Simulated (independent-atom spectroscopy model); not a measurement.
**CaSi₂: microprobe k-ratios**

Material: CaSi₂, density 2.395 g/cm³ (from a cell in the Crystallography Open Database). Simulated microprobe data: single-scattering Monte Carlo (8000 tracks, Dirac elastic cross sections, Joy-Luo stopping), k-ratios against notional pure-element standards, absorption on the way out, no fluorescence or Coster-Kronig feeding. H to Be give no line.

Beam 10 keV at normal incidence, take-off angle 52.5°.

```
 line  mass share (%)  k-ratio  k / mass fraction  escaping fraction  mean depth (nm)
Ca Kα            41.6    0.397               0.95               0.97              280
Si Kα            58.4    0.571               0.98               0.93              340
```

Run: 0.54 s of CPU time on 1 thread of Intel(R) Xeon(R) Processor @ 2.60GHz (shared host), peak memory 0.87 GiB. The time includes the standards where they had not yet been cached.
